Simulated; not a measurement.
FeNi (P4/mmm): the volume from the results

The reference geometry is a structure as deposited in COD; nothing is relaxed.

Functional, mesh and filling: LDA, 15×15×11 k mesh, Fermi–Dirac smearing of 0.08 eV. PAW means the program on its default frozen-core files. Site moments are integrated in spheres about the atoms.

The input and its command:

```yaml
crystal:
  lattice:
    - [2.533, 0.0, 0.0]
    - [0.0, 2.533, 0.0]
    - [0.0, 0.0, 3.582]
  atoms:
    - { symbol: Fe, position: [0.0, 0.0, 0.0], spin: 3.0 }
    - { symbol: Ni, position: [0.5, 0.5, 0.5], spin: 1.5 }
magnetization:
  spin_polarized: true
kpoints:
  mp_grid: { grid: [15, 15, 11] }
scf:
  occupations: { method: fermi_dirac, width: 0.08 }
hamiltonian:
  xc: lda
  pseudopotentials: { kind: paw }
output:
  forces: true
  stress: true
  eigenvalues: true
  populations: true
```

Command: `dft run input.yaml --threads 1 --pin off --max-ram 3072MiB --backend cpu --events-out ev --progress --plain --runs-dir out`

The cell is scaled evenly, and every run starts from the same moments. Some of the runs:

```
V/V₀  cell moment (μB)  largest site moment (μB)  F − F(V₀) (meV/atom)
0.76              1.95                      1.50                   168
1.12              3.38                      2.77                   224
 1.2              3.48                      2.87                   414
```

Problem. Another run of the series gave cell moment (μB) = 2.91, largest site moment (μB) = 2.28, F − F(V₀) (meV/atom) = -73. At which V/V₀ was it made?
A. 0.88
B. 0.94
C. 0.7
D. 0.82
E. 1.06

Solution. A. V/V₀ = 0.88.

Problem. Another run of the series gave cell moment (μB) = 2.69, largest site moment (μB) = 2.08, F − F(V₀) (meV/atom) = -7. At which V/V₀ was it made?
A. 0.94
B. 0.7
C. 1.06
D. 0.82
E. 0.88

Solution. D. V/V₀ = 0.82.

The whole series:

| V/V₀ | cell moment (μB) | largest site moment (μB) | F − F(V₀) (meV/atom) |
| --- | --- | --- | --- |
| 0.7 | 0.38 | 0.28 | 474 |
| 0.76 | 1.95 | 1.50 | 168 |
| 0.82 | 2.69 | 2.08 | -7 |
| 0.88 | 2.91 | 2.28 | -73 |
| 0.94 | 3.11 | 2.47 | -63 |
| 1 | 3.23 | 2.60 | 0 |
| 1.06 | 3.31 | 2.69 | 99 |
| 1.12 | 3.38 | 2.77 | 224 |
| 1.2 | 3.48 | 2.87 | 414 |

The PAW files were made with PBE; the program remakes their cores once for the run's functional and then keeps them frozen. Under strong compression frozen cores are worth checking against an all-electron run. These are results for the start and cell typed. The real compound can order otherwise, in a larger cell, or not at all, since semilocal functionals at zero temperature often overstate magnetism.

Timing: 9 timed runs behind this (inputs of 2 atoms) took 18 to 43 s of wall time each (median 22 s), on one thread of Arm Neoverse V2. The hosts were shared with other jobs. The program was a development build.
